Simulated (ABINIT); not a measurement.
# HgTe (Coloradoite) (F-43m) in ABINIT: a series of runs

Aim: see how the results for HgTe (Coloradoite) move with the level of theory and the settings. Levels: PBEsol, PBE. Tasks: equation of state.

Program: ABINIT 10.8.3 (patched build). These are calculated values, not measurements. Logs are shortened: lines on timing, memory, paths and dates and some standing lists are left out, and cuts for length are marked. The log counts tension as positive stress, the text compression.

**The experiment to reproduce.**

A printed reference work, monograph reports, for a bulk crystal of HgTe: bulk modulus 43 GPa.

How close the calculation comes is told below.

### Step 1. The crystal as given

It takes space group F-43m (No. 216, cubic). The conventional cell has a = 6.429 Å, b = 6.429 Å, c = 6.429 Å, α = 90.00°, β = 90.00°, γ = 90.00°. Around Hg (site symmetry -43m) lie 4 Te at 2.78 Å. Te (site symmetry -43m) has 4 Hg at 2.78 Å as nearest neighbours.

### Step 2. Equation of state, PBEsol

The input, run.abi:

```
ndtset 7
getwfk -1
scalecart1 3*0.9795861087
scalecart2 3*0.9864848297
scalecart3 3*0.9932883884
scalecart4 3*1.0000000000
scalecart5 3*1.0066227096
scalecart6 3*1.0131594038
scalecart7 3*1.0196128224

pp_dirpath "./"
pseudos "Hg.upf, Te.upf"

acell 8.5906751133 8.5906751133 8.5906751133
rprim
     0.0000000000     0.7071067812     0.7071067812
     0.7071067812     0.0000000000     0.7071067812
     0.7071067812     0.7071067812     0.0000000000
ntypat 2
znucl 80 52
natom 2
typat 1 2
xred
     0.0000000000     0.0000000000     0.0000000000
     0.7500000000     0.7500000000     0.7500000000

ecut 1088.455450 eV

kptopt 1
ngkpt 7 7 7
nshiftk 1
shiftk 0.0 0.0 0.0

ixc -116133

nband 22
occopt 3
tsmear 0.00183747

nstep 100
tolvrs 1.0e-10

iomode 3
prtwf 1
prtden 0
prteig 0
prtebands 0
enunit 2
```

Potentials or basis: PseudoDojo NC SR PBEsol v0.4.1 standard.

Run with:

```
$ abinit run.abi > log 2>&1
```

run.abo:

```text
.Version 10.8.3 of ABINIT
 DATASET    1 : space group F-4 3 m (#216); Bravais cF (face-center cubic)
================================================================================
 Values of the parameters that define the memory need for DATASET  1.
     intxc =       0    ionmov =       0      iscf =       7    lmnmax =       7
     lnmax =       7     mgfft =      48  mpssoang =       4    mqgrid =    3001
     natom =       2  nloc_mem =       1    nspden =       1   nspinor =       1
    nsppol =       1      nsym =      24    n1xccc =    2501    ntypat =       2
    occopt =       3   xclevel =       2
       mpw =        5115          nfft =      110592          nkpt =          20
================================================================================
================================================================================
[... 61 lines left out ...]
 DATASET    7 : space group F-4 3 m (#216); Bravais cF (face-center cubic)
================================================================================
 Values of the parameters that define the memory need for DATASET  7.
     intxc =       0    ionmov =       0      iscf =       7    lmnmax =       7
     lnmax =       7     mgfft =      50  mpssoang =       4    mqgrid =    3001
     natom =       2  nloc_mem =       1    nspden =       1   nspinor =       1
    nsppol =       1      nsym =      24    n1xccc =    2501    ntypat =       2
    occopt =       3   xclevel =       2
       mpw =        5777          nfft =      125000          nkpt =          20
================================================================================
================================================================================

--------------------------------------------------------------------------------
------------- Echo of variables that govern the present computation ------------
--------------------------------------------------------------------------------
 -outvars: echo values of preprocessed input variables --------
            acell      8.5906751133E+00  8.5906751133E+00  8.5906751133E+00 Bohr
              amu      2.00590000E+02  1.27600000E+02
             ecut      4.00000000E+01 Hartree
           enunit           2
           getwfk          -1
              ixc     -116133
           jdtset        1    2    3    4    5    6    7
         kptrlatt        7    0    0      0    7    0      0    0    7
          kptrlen1     5.89071420E+01
          kptrlen2     5.93219947E+01
          kptrlen3     5.97311249E+01
          kptrlen4     6.01347258E+01
          kptrlen5     6.05329806E+01
          kptrlen6     6.09260629E+01
          kptrlen7     6.13141375E+01
            natom           2
            nband          22
           ndtset           7
            ngfft1         48      48      48
            ngfft2         50      50      50
[... 64 lines left out ...]
            xcart7     0.0000000000E+00  0.0000000000E+00  0.0000000000E+00
                       9.2904948006E+00  9.2904948006E+00  9.2904948006E+00
             xred      0.0000000000E+00  0.0000000000E+00  0.0000000000E+00
                       7.5000000000E-01  7.5000000000E-01  7.5000000000E-01
            znucl       80.00000   52.00000

================================================================================

 chkinp: Checking input parameters for consistency, jdtset=   1.

 chkinp: Checking input parameters for consistency, jdtset=   2.
[... 29 lines left out ...]
 getcut: wavevector=  0.0000  0.0000  0.0000  ngfft=  48  48  48
         ecut(hartree)=     40.000   => boxcut(ratio)=   2.00344

--- Pseudopotential description ------------------------------------------------
- pspini: atom type   1  psp file is ./Hg.upf
12 -116133 3 -1 1246                          pspcod,pspxc,lmax,lloc,mmax
     nproj     2     2     2     1

- pspini: atom type   2  psp file is ./Te.upf
12 -116133 2 -1 1294                          pspcod,pspxc,lmax,lloc,mmax
     nproj     2     2     2     0

   2.42465635E+03                                ecore*ucvol(ha*bohr**3)
--------------------------------------------------------------------------------

================================================================================

--- !BeginCycle
iteration_state: {dtset: 1, }
solver: {iscf: 7, nstep: 100, nline: 4, wfoptalg: 0, }
tolerances: {tolvrs: 1.00E-10, }
...
[... 1087 lines left out ...]
-Cartesian components of stress tensor (GPa)         [Pressure= -7.7248E-01 GPa]
- sigma(1 1)=  7.72478676E-01  sigma(3 2)=  0.00000000E+00
- sigma(2 2)=  7.72478676E-01  sigma(3 1)=  0.00000000E+00
- sigma(3 3)=  7.72478676E-01  sigma(2 1)=  0.00000000E+00

== END DATASET(S) ==============================================================
================================================================================

 -outvars: echo values of variables after computation  --------
            acell      8.5906751133E+00  8.5906751133E+00  8.5906751133E+00 Bohr
           etotal1    -2.7123811447E+02
           etotal2    -2.7123958939E+02
           etotal3    -2.7124066617E+02
           etotal4    -2.7124138938E+02
           etotal5    -2.7124179853E+02
           etotal6    -2.7124192923E+02
           etotal7    -2.7124181224E+02
            fcart1     9.3329336371E-29  9.3329336371E-29 -2.7998800911E-28
                      -9.3329336371E-29 -9.3329336371E-29  2.7998800911E-28
            fcart2     4.4934139306E-29  4.4934139306E-29 -1.3480241792E-28
                      -4.4934139306E-29 -4.4934139306E-29  1.3480241792E-28
            fcart3     2.0918606984E-29  2.0918606984E-29 -6.2755820953E-29
                      -2.0918606984E-29 -2.0918606984E-29  6.2755820953E-29
            fcart4    -1.2466925651E-29 -1.2466925651E-29  3.7400776954E-29
                       1.2466925651E-29  1.2466925651E-29 -3.7400776954E-29
            fcart5    -0.0000000000E+00 -0.0000000000E+00 -0.0000000000E+00
                      -0.0000000000E+00 -0.0000000000E+00 -0.0000000000E+00
[... 38 lines left out ...]
                       0.0000000000E+00  0.0000000000E+00  0.0000000000E+00
           xangst1     0.0000000000E+00  0.0000000000E+00  0.0000000000E+00
                       4.7233193165E+00  4.7233193165E+00  4.7233193165E+00
           xangst2     0.0000000000E+00  0.0000000000E+00  0.0000000000E+00
                       4.7565832245E+00  4.7565832245E+00  4.7565832245E+00
           xangst3     0.0000000000E+00  0.0000000000E+00  0.0000000000E+00
                       4.7893882836E+00  4.7893882836E+00  4.7893882836E+00
           xangst4     0.0000000000E+00  0.0000000000E+00  0.0000000000E+00
                       4.8217499968E+00  4.8217499968E+00  4.8217499968E+00
           xangst5     0.0000000000E+00  0.0000000000E+00  0.0000000000E+00
                       4.8536830468E+00  4.8536830468E+00  4.8536830468E+00
           xangst6     0.0000000000E+00  0.0000000000E+00  0.0000000000E+00
                       4.8852013520E+00  4.8852013520E+00  4.8852013520E+00
           xangst7     0.0000000000E+00  0.0000000000E+00  0.0000000000E+00
                       4.9163181231E+00  4.9163181231E+00  4.9163181231E+00
             xred      0.0000000000E+00  0.0000000000E+00  0.0000000000E+00
                       7.5000000000E-01  7.5000000000E-01  7.5000000000E-01
 Calculation completed.
```

Wall time 10 min (1 thread of Arm Neoverse V2, shared host); peak memory 0.16 GiB.

Results:

```yaml
Equilibrium_volume: 34.55 Å³/atom
Bulk_modulus: 42 GPa
Pressure_derivative_of_the_bulk_modulus: 5.2
```

Energy against volume, from the lowest point:
| volume (Å³/atom) | energy (meV/atom) |
| --- | --- |
| 31.223 | 51.90 |
| 31.887 | 31.84 |
| 32.551 | 17.18 |
| 33.215 | 7.35 |
| 33.880 | 1.78 |
| 34.544 | 0.00 |
| 35.208 | 1.59 |

Caveat: pressures at fixed basis lie under the slope of the energies. Spin-orbit coupling is left out, which matters for the levels of Hg, Te.

### Step 3. Equation of state, PBE

The input, run.abi:

```
ndtset 7
getwfk -1
scalecart1 3*0.9795861087
scalecart2 3*0.9864848297
scalecart3 3*0.9932883884
scalecart4 3*1.0000000000
scalecart5 3*1.0066227096
scalecart6 3*1.0131594038
scalecart7 3*1.0196128224

pp_dirpath "./"
pseudos "Hg.GGA_PBE-JTH.xml, Te.GGA_PBE-JTH.xml"

acell 3*1.0
rprim
     0.0000000000     6.0745246276     6.0745246276
     6.0745246276     0.0000000000     6.0745246276
     6.0745246276     6.0745246276     0.0000000000
ntypat 2
znucl 80 52
natom 2
typat 1 2
xred
     0.0000000000     0.0000000000     0.0000000000
     0.7500000000     0.7500000000     0.7500000000

ecut 517.016339 eV
pawecutdg 38.0
pawxcdev 0

kptopt 1
ngkpt 7 7 7
nshiftk 1
shiftk 0.0 0.0 0.0

ixc 11

nband 13
occopt 3
tsmear 0.05 eV

nstep 100
tolvrs 1.0e-9

iomode 3
prtwf 1
prtden 0
prteig 0
prtebands 0
enunit 2
```

Potentials or basis: JTH PAW PBE v2.0.

Run with:

```
$ abinit run.abi > log 2>&1
```

run.abo:

```text
.Version 10.8.3 of ABINIT
 DATASET    1 : space group F-4 3 m (#216); Bravais cF (face-center cubic)
================================================================================
 Values of the parameters that define the memory need for DATASET  1.
     intxc =       0    ionmov =       0      iscf =      17    lmnmax =      18
     lnmax =       6     mgfft =      36  mpssoang =       3    mqgrid =    3001
     natom =       2  nloc_mem =       2    nspden =       1   nspinor =       1
    nsppol =       1      nsym =      24    n1xccc =       1    ntypat =       2
    occopt =       3   xclevel =       2
       mpw =        1687          nfft =       46656          nkpt =          20
 PAW method is used; the additional fine FFT grid is defined by:
   mgfftf=        48    nfftf =    110592
================================================================================
================================================================================
[... 71 lines left out ...]
 DATASET    7 : space group F-4 3 m (#216); Bravais cF (face-center cubic)
================================================================================
 Values of the parameters that define the memory need for DATASET  7.
     intxc =       0    ionmov =       0      iscf =      17    lmnmax =      18
     lnmax =       6     mgfft =      36  mpssoang =       3    mqgrid =    3001
     natom =       2  nloc_mem =       2    nspden =       1   nspinor =       1
    nsppol =       1      nsym =      24    n1xccc =       1    ntypat =       2
    occopt =       3   xclevel =       2
       mpw =        1899          nfft =       46656          nkpt =          20
 PAW method is used; the additional fine FFT grid is defined by:
   mgfftf=        50    nfftf =    125000
================================================================================
================================================================================

--------------------------------------------------------------------------------
------------- Echo of variables that govern the present computation ------------
--------------------------------------------------------------------------------
 -outvars: echo values of preprocessed input variables --------
            acell      1.0000000000E+00  1.0000000000E+00  1.0000000000E+00 Bohr
              amu      2.00590000E+02  1.27600000E+02
             ecut      1.90000000E+01 Hartree
           enunit           2
           getwfk          -1
[... 153 lines left out ...]

   2.75286751E+03                                ecore*ucvol(ha*bohr**3)
--------------------------------------------------------------------------------

================================================================================

--- !BeginCycle
iteration_state: {dtset: 1, }
solver: {iscf: 17, nstep: 100, nline: 4, wfoptalg: 10, }
tolerances: {tolvrs: 1.00E-09, }
...
[... 1329 lines left out ...]
-Cartesian components of stress tensor (GPa)         [Pressure=  1.8303E+00 GPa]
- sigma(1 1)= -1.83028189E+00  sigma(3 2)=  0.00000000E+00
- sigma(2 2)= -1.83028189E+00  sigma(3 1)=  0.00000000E+00
- sigma(3 3)= -1.83028189E+00  sigma(2 1)=  0.00000000E+00

== END DATASET(S) ==============================================================
================================================================================

 -outvars: echo values of variables after computation  --------
            acell      1.0000000000E+00  1.0000000000E+00  1.0000000000E+00 Bohr
           etotal1    -5.0543319781E+01
           etotal2    -5.0545820799E+01
           etotal3    -5.0547879779E+01
           etotal4    -5.0549536941E+01
           etotal5    -5.0550842401E+01
           etotal6    -5.0551833771E+01
           etotal7    -5.0552536433E+01
            fcart1     5.6563234165E-30 -5.6563234165E-30  0.0000000000E+00
                      -5.6563234165E-30  5.6563234165E-30  0.0000000000E+00
            fcart2    -0.0000000000E+00 -0.0000000000E+00 -0.0000000000E+00
                      -0.0000000000E+00 -0.0000000000E+00 -0.0000000000E+00
            fcart3     6.9728689949E-31  3.4864344974E-31 -1.3945737990E-30
                      -6.9728689949E-31 -3.4864344974E-31  1.3945737990E-30
            fcart4     1.1567116050E-48 -1.7315174516E-31 -1.1567116050E-48
                      -1.1567116050E-48  1.7315174516E-31  1.1567116050E-48
            fcart5     1.3761004476E-30 -1.7201255596E-31 -1.3761004476E-30
                      -1.3761004476E-30  1.7201255596E-31  1.3761004476E-30
[... 38 lines left out ...]
                       0.0000000000E+00  0.0000000000E+00  0.0000000000E+00
           xangst1     0.0000000000E+00  0.0000000000E+00  0.0000000000E+00
                       4.7233193164E+00  4.7233193164E+00  4.7233193164E+00
           xangst2     0.0000000000E+00  0.0000000000E+00  0.0000000000E+00
                       4.7565832244E+00  4.7565832244E+00  4.7565832244E+00
           xangst3     0.0000000000E+00  0.0000000000E+00  0.0000000000E+00
                       4.7893882835E+00  4.7893882835E+00  4.7893882835E+00
           xangst4     0.0000000000E+00  0.0000000000E+00  0.0000000000E+00
                       4.8217499967E+00  4.8217499967E+00  4.8217499967E+00
           xangst5     0.0000000000E+00  0.0000000000E+00  0.0000000000E+00
                       4.8536830467E+00  4.8536830467E+00  4.8536830467E+00
           xangst6     0.0000000000E+00  0.0000000000E+00  0.0000000000E+00
                       4.8852013520E+00  4.8852013520E+00  4.8852013520E+00
           xangst7     0.0000000000E+00  0.0000000000E+00  0.0000000000E+00
                       4.9163181231E+00  4.9163181231E+00  4.9163181231E+00
             xred      0.0000000000E+00  0.0000000000E+00  0.0000000000E+00
                       7.5000000000E-01  7.5000000000E-01  7.5000000000E-01
 Calculation completed.
```

Run time: 2.6 min. Hardware: 1 thread of Arm Neoverse V2, shared host; peak memory 0.16 GiB.

Results:

```
Equilibrium volume : 36.94 Å³/atom (rough: see the caveat)
Bulk modulus       : 35 GPa (rough)
```

Energy against volume, from the lowest point:
```tsv
volume (Å³/atom)	energy (meV/atom)
31.223	125.40
31.887	91.37
32.551	63.36
33.215	40.81
33.880	23.05
34.544	9.56
35.208	0.00
```

Caveat: pressures at fixed basis lie under the slope of the energies; the minimum lies near or beyond the end of the volumes run. The run has no spin-orbit coupling, so splittings on Hg, Te are missing.

### Step 4. Against experiment

Step 2. Measured bulk modulus of HgTe: 43 GPa (a printed reference work, monograph). This calculation gives 42 GPa (-2.0 %). The fit is for a static lattice scaled at fixed shape and fixed fractional positions.
